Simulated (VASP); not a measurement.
Nb4N3: equation of state with PBE

The system is Nb4N3.

```
CELL_PARAMETERS angstrom
-2.21461 2.21461 4.35590
2.21461 -2.21461 4.35590
2.21461 2.21461 -4.35590
ATOMIC_POSITIONS crystal
Nb 0.50000 0.00000 0.50000
Nb 0.25388 0.25388 0.00000
Nb 0.74612 0.74612 0.00000
Nb 0.00000 0.50000 0.50000
N 0.00000 0.00000 0.00000
N 0.75000 0.25000 0.50000
N 0.25000 0.75000 0.50000
```

The cell comes from a database or a generator and needn't be the stable form of this composition.

```
Program             : VASP 6.6.1
Task                : equation of state
Functional          : PBE
Potentials or basis : VASP PAW PBE potentials, release 64 (Nb_sv, N)
Cutoff              : 520 eV
k mesh              : 9 × 9 × 9
Occupations         : fermi-dirac, width 0.05 eV
Spin                : no spin polarisation
```

The equilibrium volume is 11.97 Å³/atom. The bulk modulus at fixed shape and positions is 286 GPa. The pressure derivative of the bulk modulus is 4.4.

Energy against volume, from the lowest point:
| volume (Å³/atom) | energy (meV/atom) |
| --- | --- |
| 11.475 | 19.71 |
| 11.719 | 4.88 |
| 11.964 | 0.00 |
| 12.208 | 4.03 |
| 12.452 | 16.06 |
| 12.696 | 35.25 |
| 12.940 | 60.85 |

All runs of the series together: 38 min on 1 thread of Intel(R) Xeon(R) 6975P-C (Granite Rapids) (shared host).

Caveat: the cell was scaled at fixed shape and fractional positions, which overstates the stiffness of a crystal with free parameters, most of all of layers and chains.
